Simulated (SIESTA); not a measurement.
AlP:

```
CELL_PARAMETERS angstrom
3.86348 0.00000 0.00000
-1.93174 3.34587 0.00000
0.00000 0.00000 6.34144
ATOMIC_POSITIONS crystal
P 0.66667 0.33333 0.87493
P 0.33333 0.66667 0.37493
Al 0.66667 0.33333 0.50007
Al 0.33333 0.66667 0.00007
```

Measurements of this composition are mostly on another form, of space group No. 216.

Base run:

| Property | Result |
| --- | --- |
| Program | SIESTA 5.4.2 |
| Functional | LDA |
| Potentials or basis | PseudoDojo 0.4 standard (LDA files) |
| Basis | DZP (energy shift 0.003 Ry) |
| Grid cutoff | 500 Ry |
| Energy shift | 0.003 Ry |
| k mesh | 8 × 8 × 4 |
| Occupations | fermi-dirac, width 0.05 eV |
| Spin | no spin polarisation |

Its results: band gap on the k mesh 1.81 eV, indirect (least direct gap 2.29 eV); pressure -1.2 GPa.

Q: The run is repeated on the same cell with these changes: functional from LDA to PBEsol; potentials or basis from PseudoDojo 0.4 standard (LDA files) to PseudoDojo 0.4 standard (PBEsol files). What comes out?

A: Band gap on the k mesh 1.83 eV, indirect (least direct gap 2.34 eV); pressure 0.8 GPa.

Caveats: the basis of atomic orbitals isn't converged, which shifts pressures, moduli and gaps.

Wall time of the runs with 4 atoms in the input: LDA band structure, 60 s; PBEsol band structure, 61 s. They ran on one thread of Arm Neoverse V2. Launch command of the longer: `siesta < AlP.fdf > AlP.out 2>&1`. This isn't a like-for-like benchmark. The hosts were shared with other jobs.
